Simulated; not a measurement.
# LiBiPd2O4: a short molecular-dynamics run

Aim: set LiBiPd2O4 (a database structure, 16 atoms, not relaxed) in motion for 20 steps of 3 fs at constant energy, with velocities drawn for 900 K, and see how temperature, energy and positions respond.

All numbers below are computed with an electronic-structure code (DFT PBE, plane waves, PAW, scalar-relativistic, no spin polarisation).

## Step 1: The starting structure

The cell holds 16 atoms (Bi2Li2O8Pd4): a = 6.964 Å, b = 6.964 Å, c = 4.389 Å, α = 90.00°, β = 90.00°, γ = 90.00°.

Coordinates:

```cif
data_structure
_symmetry_space_group_name_H-M 'P 1'
_symmetry_Int_Tables_number 1
_cell_length_a 6.9642
_cell_length_b 6.9642
_cell_length_c 4.3893
_cell_angle_alpha 90.000
_cell_angle_beta 90.000
_cell_angle_gamma 90.000
_cell_volume 212.88
loop_
_atom_site_label
_atom_site_type_symbol
_atom_site_fract_x
_atom_site_fract_y
_atom_site_fract_z
_atom_site_occupancy
Bi1 Bi 0.25000 0.25000 0.49560 1
Bi2 Bi 0.75000 0.75000 0.50440 1
Pd1 Pd 0.00000 0.00000 0.00000 1
Pd2 Pd 0.50000 0.00000 0.00000 1
Pd3 Pd 0.50000 0.50000 0.00000 1
Pd4 Pd 0.00000 0.50000 0.00000 1
O1 O 0.25000 0.97780 0.23500 1
O2 O 0.52220 0.25000 0.23500 1
O3 O 0.25000 0.52220 0.23500 1
O4 O 0.97780 0.25000 0.23500 1
O5 O 0.75000 0.02220 0.76500 1
O6 O 0.02220 0.75000 0.76500 1
O7 O 0.75000 0.47780 0.76500 1
O8 O 0.47780 0.75000 0.76500 1
Li1 Li 0.75000 0.25000 0.50000 1
Li2 Li 0.25000 0.75000 0.50000 1
```

## Step 2: The run

The input, input.yaml:

```yaml
crystal:
  lattice:
    - [6.964155, 0.0, 0.0]
    - [0.0, 6.964155, 0.0]
    - [0.0, 0.0, 4.389265]
  atoms:
    - { symbol: Bi, position: [0.25, 0.25, 0.4956] }
    - { symbol: Bi, position: [0.75, 0.75, 0.5044] }
    - { symbol: Pd, position: [0.0, 0.0, 0.0] }
    - { symbol: Pd, position: [0.5, 0.0, 0.0] }
    - { symbol: Pd, position: [0.5, 0.5, 0.0] }
    - { symbol: Pd, position: [0.0, 0.5, 0.0] }
    - { symbol: O, position: [0.25, 0.9778, 0.235] }
    - { symbol: O, position: [0.5222, 0.25, 0.235] }
    - { symbol: O, position: [0.25, 0.5222, 0.235] }
    - { symbol: O, position: [0.9778, 0.25, 0.235] }
    - { symbol: O, position: [0.75, 0.0222, 0.765] }
    - { symbol: O, position: [0.0222, 0.75, 0.765] }
    - { symbol: O, position: [0.75, 0.4778, 0.765] }
    - { symbol: O, position: [0.4778, 0.75, 0.765] }
    - { symbol: Li, position: [0.75, 0.25, 0.5] }
    - { symbol: Li, position: [0.25, 0.75, 0.5] }
kpoints:
  mp_grid: { grid: [2, 2, 3] }
magnetization:
  spin_polarized: false
scf:
  occupations: { method: gaussian, width: 0.1 }
hamiltonian:
  pseudopotentials: { kind: paw }
  xc: pbe
basis:
  ecutwfc: 420
md:
  timestep: 3.0
  n_steps: 20
  ensemble: nve
  temperature: 900.0
  initial_velocities: maxwell_boltzmann
  seed: 305472
```

Run with:

```bash
> dft run input.yaml --threads 2 --pin off --max-ram 2560MiB --backend cpu --events-out ev --progress --plain --runs-dir out
```

Before running it: what results should come out? Wanted: temperature, first and last step; temperature, second half; potential energy, second half; largest change of the total energy; mean square displacement, second half.

The runs gave:

| quantity | value |
| --- | --- |
| length | 20 steps of 3 fs |
| temperature, first and last step | 900 and 464 K |
| temperature, second half | mean 442 K, from 341 to 538 K |
| potential energy, second half | +56 meV/atom from the start |
| largest change of the total energy | 1.33 meV/atom |
| mean square displacement, second half | Li 0.033, O 0.017, Pd 0.009, Bi 0.007 Å² |

What this shows: The temperature starts at 900 K and averages 442 K in the second half, where it ranges from 341 to 538 K. The total energy strays from its start by at most 1.33 meV/atom, 2.3 % of the mean kinetic energy, fair for a step of 3 fs. No atom gets farther than 0.34 Å from its start, with the drift of the whole removed, against a typical distance of 2.0 Å between sites at the start. 60 fs on 16 atoms is far too short and small for converged averages. The k-mesh is coarse for this cell.

The run behind this (16 atoms in its input) needed 1.9 min of wall time on 2 threads of Arm Neoverse V2, with a peak memory of 0.65 GiB. The host was shared, and the program was a development build.
